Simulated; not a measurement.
Relaxed bulk SiO₂:

Space group P3_121 (No. 152). a = 4.925 Å, b = 4.925 Å, c = 5.417 Å, α = 90.00°, β = 90.00°, γ = 120.00°
| atom | site | symmetry | x | y | z |
| --- | --- | --- | --- | --- | --- |
| Si | 3a | .2. | 0.4693 | 0.0000 | 0.3333 |
| O | 6c | 1 | 0.4134 | 0.2684 | 0.2149 |

Miller indices refer to the conventional cell of P3_121 (No. 152), a = 4.925 Å, b = 4.925 Å, c = 5.417 Å, α = 90.00°, β = 90.00°, γ = 120.00°. The bulk's gap is 6.59 eV.

The (100) slab of 19 planes, 10.8 Å thick with 15 Å of vacuum as cut; outer planes O (top) and O (bottom).

The calculation used an electronic-structure code, DFT r2SCAN, scalar-relativistic, plane waves, PAW. Settings: cutoff 500 eV, Γ-centred mesh 6×5×1 on the computed 23-atom cell, Gaussian smearing of 0.05 eV; no spin polarisation. The cell repeats along c with a dipole correction in the vacuum.

The slab isn't stoichiometric (Si7O16), so its surface energy depends on the chemical potentials; it is given with the excess atoms taken from the element's standard state, a limit at which the compound may itself be unstable, so the figure can be too low. This cut of an insulator is polar or leaves open shells, so the slab is metallic here; real surfaces compensate by reconstruction or adsorbates.

Results for the unrelaxed slab:

| Quantity | Value |
| --- | --- |
| Surface energy with the excess atoms taken from the elements | 3.14 J/m² |
| Gap of the slab on the mesh | none (metal or semimetal) |
| Work function | 9.70 eV |

Cost: 4 of the runs behind this (inputs of 2 to 23 atoms) needed 3 s to 5 min of wall time each, on 1 to 4 threads of Intel Xeon Platinum 8259CL (Skylake/Cascade Lake), where recorded. Among them: r2SCAN cell relaxation (9 atoms), 23 s on 4 threads; r2SCAN single point (2 runs, 9 to 23 atoms), 18 s to 5 min each on 2 to 4 threads. This isn't a like-for-like benchmark. Some hosts were shared with other jobs. The program was a development build.
